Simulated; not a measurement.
## F on a Se site in ZnSe

Computed with a plane-wave PAW code (scalar-relativistic, PAW set soft_2): PBE, collinear spin where a state has unpaired electrons to hold, 420 eV cutoff, k-mesh 2×2×2 shifted by half a step.

The relaxed host crystal (Kohn–Sham gap 1.15 eV over the whole zone):

```xyz
2
Lattice="0.0000 2.8659 2.8659 2.8659 0.0000 2.8659 2.8659 2.8659 0.0000" Properties=species:S:1:pos:R:3 pbc="T T T"
Zn    0.0000    0.0000    0.0000
Se    4.2988    4.2988    4.2988
```

Supercell of 32 atoms, rows of the matrix [[-1,3,-1],[3,-1,-1],[-1,-1,-1]] times the cell vectors; F on a Se site at (0.750, 0.750, 0.750) in fractions of the cell above. Atoms are relaxed at the host's cell; charged cells sit in a uniform background.

Task: How does the lattice relax around the defect, and where do the electrons go?

Result: Distances from the F atom (Å), by shell of the perfect crystal:

```csv
shell,perfect crystal,charge +1,charge 0
4 Zn,2.48,2.49,2.34
```

| charge | moment of the cell (μB) | moment on F (μB) | gap of the cell on the mesh (eV) | carriers |
| --- | --- | --- | --- | --- |
| +1 | 0.00 | 0.00 | 2.31 | none in the bands |
| 0 | 0.50 | 0.01 | 0.00 | in a band of the host or near its edge |

On this mesh the host's own supercell has a gap of 2.97 eV.

Task: What do these numbers say about the valence and the carriers?

Result: At charge 0 a carrier lies in a band of the host or at its edge (levels aligned by the semicore states), so it isn't shown to be bound to the defect (semilocal functionals spread carriers too far and can miss a bound one), and no level is taken from that state.

No formation energy is given, since the neutral cell holds a carrier in a band.

Relaxed cell at charge +1:

```
ZnSe F_Se charge 1
1.0
     5.7318   -5.7318    5.7318
    -5.7318    5.7318    5.7318
    -5.7318   -5.7318   -5.7318
Zn F Se
16 1 15
Direct
  0.2500 0.7488 0.0000
  0.5016 0.7496 0.7496
  0.7480 0.7484 0.4980
  0.9988 0.0000 0.0000
  0.2500 0.0000 0.7488
  0.9996 0.7496 0.2516
  0.7520 0.2504 0.0000
  0.5004 0.0000 0.5020
  0.7520 0.0000 0.2504
  0.9996 0.2516 0.7496
  0.5004 0.5020 0.0000
  0.2500 0.2504 0.5020
  0.7480 0.4980 0.7484
  0.5012 0.2512 0.2512
  0.9984 0.4980 0.4980
  0.2500 0.5020 0.2504
  0.2500 0.0000 0.0000
  0.4994 0.0000 0.7540
  0.7500 0.0000 0.5000
  0.0040 0.2494 0.0000
  0.2500 0.2494 0.7540
  0.0040 0.0000 0.2494
  0.7500 0.5000 0.0000
  0.4960 0.2460 0.4955
  0.7455 0.2460 0.2460
  0.0006 0.5045 0.7506
  0.4994 0.7540 0.0000
  0.2500 0.5000 0.5000
  0.7545 0.7506 0.7506
  0.4960 0.4955 0.2460
  0.0006 0.7506 0.5045
  0.2500 0.7540 0.2494
```

Caveats: semilocal functionals make gaps too small, which shifts levels too; small supercell, so energies and levels can be off by tenths of an eV; the atoms kept the symmetry of the start, so a distorted state could lie lower; F is far smaller than the atom it replaces and is held at the site's centre by symmetry, which is probably a saddle, so distances and energy may not be the defect's.

Fluorine brings one valence electron more than selenium, so the results fit a donor: F takes a filled, fluoride-like shell at charge +1, and the extra electron of the neutral cell goes to conduction states built largely from Zn 4s. The near-zero moment on F agrees with this, and the fractional cell moment of 0.50 μB suggests partial polarisation of band states rather than a localised spin.

The carrier is nevertheless no mere spectator. The Zn shell stays almost at its host distance at charge +1 but contracts to 2.34 Å in the neutral cell, probably because the added electron occupies a state with in-phase Zn character around the site, which draws the cations together. Even then the Zn–F contacts are longer than a normal bond. The shifted mesh misses the conduction minimum at the zone centre, as the host's much wider gap on that mesh shows, so the electron is placed in higher states that may couple more strongly to the defect. The contraction therefore can't be taken as the structural signature of an isolated neutral donor.

Time and hardware: 6 of the runs behind this took 2 s to 1.7 min of wall time each (median 13 s), on 8 threads of Arm Neoverse V1. Of these: PBE cell relaxation (2 atoms), 4 s; PBE phonon run, 11 s; PBE single point (32 atoms), 15 s; PBE relaxation (2 runs, 32 atoms), 57 s to 1.7 min each. Launch command: `dft run input.yaml --threads 8 --pin off --max-ram 16384MiB --backend cpu --events-out ev --progress --plain --runs-dir out`. The times give a sense of scale, and aren't a controlled comparison. The machines were shared, so the times are rough. The program was a development build.
